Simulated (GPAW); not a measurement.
Runs of GPAW 26.7.0 on TaN. The structure is cubic, space group Fm-3m (No. 225). The conventional cell has a = 4.423 Å, b = 4.423 Å, c = 4.423 Å, α = 90.00°, β = 90.00°, γ = 90.00°. Ta (site symmetry m-3m) is surrounded by 6 N at 2.21 Å. N (site symmetry m-3m) has 6 Ta at 2.21 Å as nearest neighbours. The cell comes from a database or a generator and needn't be the stable form of this composition.

```csv
task,level,potentials or basis,spin,cell,k mesh,band path,band points,optimizer,fmax,max steps,gap on the mesh (eV),pressure (GPa)
band structure,revPBE,"the program's PAW data sets (release 1.2.1) made for this functional, pw",off,as given,10 × 10 × 10,"GXWKGLUWLK,UX",100,-,-,-,-,(a)
relaxation of cell and atoms,RPBE,"the program's PAW data sets (release 1.2.1) made for this functional, pw",off,relaxed to 5 GPa,10 × 10 × 10,-,-,BFGS,0.02 eV/Å,40,none,5.0
band structure,LDA,"the program's PAW data sets (release 1.2.1) made for this functional, pw",off,as given,10 × 10 × 10,"GXWKGLUWLK,UX",60,-,-,-,-,(b)
band structure,PBEsol,"PAW data sets generated in the run's folder for this functional, pw",off,as given,10 × 10 × 10,"GXWKGLUWLK,UX",100,-,-,-,-,-11.1
relaxation of cell and atoms,LDA,"the program's PAW data sets (release 1.2.1) made for this functional, pw",off,relaxed to 20 GPa,10 × 10 × 10,-,-,BFGS,0.02 eV/Å,60,none,19.9
band structure,RPBE,"the program's PAW data sets (release 1.2.1) made for this functional, pw",off,as given,10 × 10 × 10,"GXWKGLUWLK,UX",100,-,-,-,-,4.0
relaxation of cell and atoms,PBEsol,"PAW data sets generated in the run's folder for this functional, pw",off,relaxed,10 × 10 × 10,-,-,FIRE,0.01 eV/Å,40,none,-0.1
band structure,PBEsol,"PAW data sets generated in the run's folder for this functional, pw","SOC, no magnetisation",as given,7 × 7 × 7,"GXWKGLUWLK,UX",60,-,-,-,-,-11.2
relaxation of cell and atoms,revPBE,"the program's PAW data sets (release 1.2.1) made for this functional, pw",off,relaxed to -2 GPa,10 × 10 × 10,-,-,FIRE,0.05 eV/Å,100,none,-1.4
```

Alike in all rows: cutoff (eV) 800; smearing fermi-dirac 0.05 eV.

**Question.** Estimate the missing entries.

**Answer.** (a) 2.5; (b) -19.0.

Caveats: spin-orbit coupling is left out, which moves the levels of the heavy elements (some runs); the real-space grid changes only in steps as the cell moves (some runs); so large a pressure means that the cell lies far from this level's equilibrium, or that cutoff or potentials fall short (some runs); spin-orbit coupling was added after a scalar SCF, so levels and gaps hold it while energy, forces, pressure and moments don't (some runs); this program's spin-orbit splittings come out too wide for heavy elements (some runs).

A k mesh can miss the band edges, and rows without SOC leave out spin-orbit coupling on Ta.

A gap of «none» marks a metal or a gap under the smearing width.

Runs at the PBE level aren't shown here.

Cost: 9 timed runs behind this (inputs of 2 atoms) took 47 s to 6.1 min of wall time each (median 91 s), on one thread of Intel Xeon Platinum 8259CL (Skylake/Cascade Lake). Of these: LDA band structure, 47 s; PBEsol band structure (2 runs), 47 to 91 s each; LDA cell relaxation, 89 s; RPBE band structure, 1.9 min; RPBE cell relaxation, 2.2 min; PBEsol cell relaxation, 6.1 min. The times give a sense of scale, and aren't a controlled comparison. The hosts were shared, so the times are rough.
